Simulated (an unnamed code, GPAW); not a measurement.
# CsCl with PBE in single-zeta orbitals from a Python script

These are simulated results from GPAW 26.7.0, not measurements. The cell began as a database structure and was relaxed with r2SCAN in plane waves (unnamed code). All runs are without spin polarisation.

It is cubic, Fm-3m (No. 225); conventional cell a = 7.004 Å, 42.95 Å³ an atom. Around Cs lie 6 Cl at 3.50 Å; around Cl lie 6 Cs at 3.50 Å.

The basis is minimal: single zeta, one radial function for each shell that the log's basis lists. It describes the filled bands fairly and the empty ones poorly.

Input script:

```python
import json
from ase import Atoms
from gpaw import GPAW, PW, FermiDirac

atoms = Atoms(['Cs', 'Cl'],
              cell=[[0.0, 3.50209531, 3.50209531], [3.50209531, 0.0, 3.50209531], [3.50209531, 3.50209531, 0.0]],
              scaled_positions=[[0.0, 0.0, 0.0], [0.5, 0.5, 0.5]],
              pbc=True)
calc = GPAW(mode='lcao', basis='sz(dzp)', h=0.2, xc='PBE', kpts={'size': (4, 4, 4), 'gamma': True},
            occupations=FermiDirac(0.02), maxiter=100, legacy_gpaw=True, txt='gpaw.txt')
atoms.calc = calc
res = {'energy': atoms.get_potential_energy(force_consistent=True)}
res['electrons'] = calc.get_number_of_electrons()
res['k'] = calc.get_ibz_k_points().tolist()
res['levels'] = [calc.get_eigenvalues(kpt=i).tolist() for i in range(len(res['k']))]
points = [[0.0, 0.0, 0.0], [0.5, 0.0, 0.5], [0.625, 0.25, 0.625], [0.375, 0.375, 0.75], [0.5, 0.5, 0.5], [0.5, 0.25, 0.75], [0.0, 0.5, 0.5]]
bands = calc.fixed_density(kpts=points, symmetry='off', txt='bands.txt')
res['points'] = [bands.get_eigenvalues(kpt=i).tolist() for i in range(len(points))]
json.dump(res, open('results.json', 'w'))
print('free energy (eV):', round(res['energy'], 5))
```

Command: `python run.py`.

The log gpaw.txt, trimmed of paths, versions and times, then the last line on the terminal. An iter line gives the energy in eV and the logarithms of the changes of orbitals (plane waves alone) and density (c: converged):

```
___ ___ ___ _ _ _
 |   |   |_  | | | |

 | | | | | . | | | |

 |__ |  _|___|_____|  26.7.0
 |___|_|

Input parameters:
  basis: sz(dzp)
  h: 0.2
  kpts: {gamma: True,
         size: (4, 4, 4)}
  maxiter: 100
  mode: lcao
  occupations: {fixmagmom: False,
                name: fermi-dirac,
                width: 0.02}
  xc: PBE

System changes: positions, numbers, cell, pbc, initial_charges, initial_magmoms

Initialize ...

species:
  Cs:
    name:    Caesium
    Z:       55.0
    valence: 9
    core:    46
    charge:  0.0  # [|e|]
    compensation charges:
      type: gauss
      rc: 0.33  # [Å]
      lmax: 2
    cutoffs:
      filter: 2.06  # [Å]
      core: 2.51  # [Å]
    projectors
    | kind |    occ | energy [eV] | rcut [Å] |

    |------|--------|-------------|----------|

    |   5s |  2.000 |     -26.706 |    1.164 |

    |   6s |  1.000 |      -2.085 |    1.164 |

    |   5p |  6.000 |     -13.523 |    1.058 |

    |    p |        |      13.688 |    1.058 |

    |    d |        |       0.000 |    1.058 |

    LCAO basis set for Cs:
      Name: sz(dzp)
      Number of radial functions: 5
      Number of spherical harmonics: 13
        l=0, rc=5.2188 Bohr: 5s-sz confined orbital
        l=0, rc=14.1406 Bohr: 6s-sz confined orbital
        l=1, rc=6.3281 Bohr: 5p-sz confined orbital
        l=1, rc=16.0000 Bohr: 6p-sz confined orbital
        l=2, rc=16.0000 Bohr: 5d-sz confined orbital
      Number of RI-basis functions 0

  Cl:
    name:    Chlorine
    Z:       17.0
    valence: 7
    core:    10
    charge:  0.0  # [|e|]
    compensation charges:
      type: gauss
      rc: 0.25  # [Å]
      lmax: 2
    cutoffs:
      filter: 1.40  # [Å]
      core: 1.49  # [Å]
    projectors
    | kind |    occ | energy [eV] | rcut [Å] |

    |------|--------|-------------|----------|

    |   3s |  2.000 |     -20.689 |    0.794 |

    |   3p |  5.000 |      -8.594 |    0.794 |

    |    s |        |       6.523 |    0.794 |

    |    p |        |      18.617 |    0.794 |

    |    d |        |       0.000 |    0.794 |

    LCAO basis set for Cl:
      Name: sz(dzp)
      Number of radial functions: 2
      Number of spherical harmonics: 4
        l=0, rc=5.1719 Bohr: 3s-sz confined orbital
        l=1, rc=6.2656 Bohr: 3p-sz confined orbital
      Number of RI-basis functions 0

Reference energy: -224355.025882  # eV

Spin-paired calculation

Convergence criteria:
 Maximum [total energy] change in last 3 cyles: 0.0005 eV / valence electron
 Maximum integral of absolute [dens]ity change: 0.0001 electrons / valence electron
 Maximum integral of absolute [eigenst]ate change: 4e-08 eV^2 / valence electron
 Maximum number of scf [iter]ations: 100
 (Square brackets indicate name in SCF output, whereas a 'c' in
 the SCF output indicates the quantity has converged.)

Symmetries present (total): 48

  ( 1  0  0)  ( 1  0  0)  ( 1  0  0)  ( 1  0  0)  ( 1  0 -1)  ( 1  0 -1)
  ( 1  0 -1)  ( 1 -1  0)  ( 0  1  0)  ( 0  0  1)  ( 1  0  0)  ( 1 -1  0)
  ( 1 -1  0)  ( 1  0 -1)  ( 0  0  1)  ( 0  1  0)  ( 1 -1  0)  ( 1  0  0)

  ( 1  0 -1)  ( 1  0 -1)  ( 1 -1  0)  ( 1 -1  0)  ( 1 -1  0)  ( 1 -1  0)
  ( 0  1 -1)  ( 0  0 -1)  ( 1  0  0)  ( 1  0 -1)  ( 0 -1  1)  ( 0 -1  0)
  ( 0  0 -1)  ( 0  1 -1)  ( 1  0 -1)  ( 1  0  0)  ( 0 -1  0)  ( 0 -1  1)

  ( 0  1  0)  ( 0  1  0)  ( 0  1  0)  ( 0  1  0)  ( 0  1 -1)  ( 0  1 -1)
  ( 1  0  0)  ( 0  1 -1)  ( 0  0  1)  (-1  1  0)  ( 1  0 -1)  ( 0  1  0)
  ( 0  0  1)  (-1  1  0)  ( 1  0  0)  ( 0  1 -1)  ( 0  0 -1)  (-1  1  0)

  ( 0  1 -1)  ( 0  1 -1)  ( 0  0  1)  ( 0  0  1)  ( 0  0  1)  ( 0  0  1)
  ( 0  0 -1)  (-1  1  0)  ( 1  0  0)  ( 0  1  0)  ( 0 -1  1)  (-1  0  1)
  ( 1  0 -1)  ( 0  1  0)  ( 0  1  0)  ( 1  0  0)  (-1  0  1)  ( 0 -1  1)

  ( 0  0 -1)  ( 0  0 -1)  ( 0  0 -1)  ( 0  0 -1)  ( 0 -1  1)  ( 0 -1  1)
  ( 1  0 -1)  ( 0  1 -1)  ( 0 -1  0)  (-1  0  0)  ( 1 -1  0)  ( 0  0  1)
  ( 0  1 -1)  ( 1  0 -1)  (-1  0  0)  ( 0 -1  0)  ( 0 -1  0)  (-1  0  1)

  ( 0 -1  1)  ( 0 -1  1)  ( 0 -1  0)  ( 0 -1  0)  ( 0 -1  0)  ( 0 -1  0)
  ( 0 -1  0)  (-1  0  1)  ( 1 -1  0)  ( 0  0 -1)  ( 0 -1  1)  (-1  0  0)
  ( 1 -1  0)  ( 0  0  1)  ( 0 -1  1)  (-1  0  0)  ( 1 -1  0)  ( 0  0 -1)

  (-1  1  0)  (-1  1  0)  (-1  1  0)  (-1  1  0)  (-1  0  1)  (-1  0  1)
  ( 0  1  0)  ( 0  1 -1)  (-1  0  1)  (-1  0  0)  ( 0  0  1)  ( 0 -1  1)
  ( 0  1 -1)  ( 0  1  0)  (-1  0  0)  (-1  0  1)  ( 0 -1  1)  ( 0  0  1)

  (-1  0  1)  (-1  0  1)  (-1  0  0)  (-1  0  0)  (-1  0  0)  (-1  0  0)
  (-1  1  0)  (-1  0  0)  ( 0  0 -1)  ( 0 -1  0)  (-1  1  0)  (-1  0  1)
  (-1  0  0)  (-1  1  0)  ( 0 -1  0)  ( 0  0 -1)  (-1  0  1)  (-1  1  0)

64 k-points: 4 x 4 x 4 Monkhorst-Pack grid + [1/8,1/8,1/8]
8 k-points in the irreducible part of the Brillouin zone
       k-points in crystal coordinates                weights
   0:     0.00000000    0.00000000    0.00000000          1/64
   1:     0.25000000    0.25000000    0.00000000          6/64
   2:     0.25000000    0.25000000    0.25000000          8/64
   3:     0.50000000    0.25000000   -0.25000000          6/64
   4:     0.50000000    0.25000000    0.25000000         12/64
   5:     0.50000000    0.50000000    0.00000000          3/64
   6:     0.50000000    0.50000000    0.25000000         24/64
   7:     0.50000000    0.50000000    0.50000000          4/64

Wave functions: LCAO
  Diagonalizer: Serial LAPACK
  Atomic Correction: dense with blas
  Data-type: complex

Occupation numbers: Fermi-Dirac:
  width: 0.0200  # eV

Eigensolver
   LCAO using direct dense diagonalizer

Densities:
  Coarse grid: 20*20*20 grid
  Fine grid: 40*40*40 grid
  Total Charge: 0.000000

Density mixing:
  Method: separate
  Backend: msr1
  Linear mixing parameter: 0.05
  old densities: 10
  Width of damping distribution: 1.1
  Damping of long wavelength oscillations: 20

Hamiltonian:
  XC and Coulomb potentials evaluated on a 40*40*40 grid
  Using the PBE Exchange-Correlation functional
  Interpolation: tri-quintic (5. degree polynomial)
  Poisson solver: FastPoissonSolver using
    Stencil: 12*3+1=37 point O(h^6) finite-difference Laplacian
    FFT axes: [np.int64(0), np.int64(1), np.int64(2)]
    FST axes: []

XC parameters: PBE with 2 nearest neighbor stencil

Total number of cores used: 1

Number of atoms: 2
Number of atomic orbitals: 17
Number of bands in calculation: 9
Number of valence electrons: 16
Bands to converge: occupied
Positions:
   0 Cs     0.000000    0.000000    0.000000    ( 0.0000,  0.0000,  0.0000)
   1 Cl     3.502095    3.502095    3.502095    ( 0.0000,  0.0000,  0.0000)

Unit cell:
           periodic     x           y           z      points  spacing
  1. axis:    yes    0.000000    3.502095    3.502095    20     0.2022
  2. axis:    yes    3.502095    0.000000    3.502095    20     0.2022
  3. axis:    yes    3.502095    3.502095    0.000000    20     0.2022

  Lengths:   4.952711   4.952711   4.952711
  Angles:   60.000000  60.000000  60.000000

Effective grid spacing dv^(1/3) = 0.2206

iter:   1    -6.318714        c
iter:   2    -6.254238        c -1.20
iter:   3    -5.985813        c -1.23
iter:   4    -5.986809        c -1.83
iter:   5    -5.988958c       c -2.08
iter:   6    -5.988935c       c -2.84
iter:   7    -5.988934c       c -3.82
iter:   8    -5.988934c       c -4.59c

Converged after 8 iterations.

Energy contributions relative to reference atoms: (reference = -224355.025882)

Kinetic:         +5.770674
Potential:       -5.128922
External:        +0.000000
XC:              -7.080024
Entropy (-ST):   -0.000000
Local:           +0.449339
SIC:             +0.000000
--------------------------
Free energy:     -5.988934
Extrapolated:    -5.988934

Showing only first 2 kpts
 Kpt  Band  Eigenvalues  Occupancy
  0     6      0.85973    2.00000
  0     7      0.86130    2.00000
  0     8      5.58952    0.00000

  1     6      0.79615    2.00000
  1     7      0.79713    2.00000
  1     8      6.85858    0.00000

Fermi level: 2.48944

Gap: 4.728 eV
Transition (v -> c):
  (s=0, k=0, n=7, [0.00, 0.00, 0.00]) -> (s=0, k=0, n=8, [0.00, 0.00, 0.00])
No difference between direct/indirect transitions

free energy (eV): -5.98893
```

The gap in the log is over the mesh alone; results.json adds the listed points. PBE in single-zeta orbitals gives a gap of 4.73 eV. On the same cell, plane-wave PBE (unnamed code, 6×6×6 k points and the special points) gives a gap of 4.93 eV and r2SCAN a gap of 5.49 eV; on shared hosts these took about 1.9 and 5 core-seconds on the 2-atom cell. Spin-orbit coupling, left out in all these runs, can cut or reorder the gap by tenths of an eV, up to about 1 eV with Pb or Bi.

The runs are scalar-relativistic, without spin-orbit coupling.
